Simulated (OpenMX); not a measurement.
Crystal: TiAs.

```
As Ti
1.0
     3.68019    0.00000    0.00000
    -1.84009    3.18714    0.00000
     0.00000    0.00000    6.02367
As Ti
2 2
Direct
  0.33333 0.66667 0.25000
  0.66667 0.33333 0.75000
  0.00000 0.00000 0.00000
  0.00000 0.00000 0.50000
```

The cell is a database's computed one.

* Program: OpenMX 3.8.5
* Task: single point
* Functional: PBE
* Potentials or basis: OpenMX 2013 PBE set, As7.0-s3p2d2, Ti7.0-s3p2d2, grid cutoff 500 Ry
* k mesh: 9 × 9 × 5
* Occupations: fermi-dirac, width 0.05 eV
* Spin: no spin polarisation

On this cell: pressure 1.2 GPa; largest force 0.045 eV/Å; band gap on the k mesh none (metal or under the smearing width).

The same run follows on a disturbed copy (atoms moved at random, drawn with an rms of 0.05 Å):

```
As Ti
1.0
     3.68019    0.00000    0.00000
    -1.84009    3.18714    0.00000
     0.00000    0.00000    6.02367
As Ti
2 2
Direct
  0.34565 0.66954 0.24646
  0.68048 0.34792 0.75320
  0.99126 0.99308 0.99752
  0.00378 0.00674 0.48263
```

**Question.** What does the disturbed cell give?

**Answer.** The energy (extrapolated to zero smearing) moves by +21.8 meV/atom; pressure 1.8 GPa; largest force 1.050 eV/Å; band gap on the k mesh none (metal or under the smearing width).

Forces on the atoms (eV/Å):
```
As  -0.455 -0.085 -0.186
As  -0.223 -0.444 -0.687
Ti   0.438  0.525 -0.151
Ti   0.233  0.009  1.024
```

Caveats: the basis of atomic orbitals isn't converged, which shifts pressures, moduli and gaps.

Of two timed runs behind this (PBE single point; inputs of 4 atoms), the shorter took 4.3 min of wall time and the longer 4.4 min, on one thread of Arm Neoverse V1. Launch command: `openmx TiAs.dat -nt 1 > TiAs.std`. The hosts were shared with other jobs, which can slow a run.
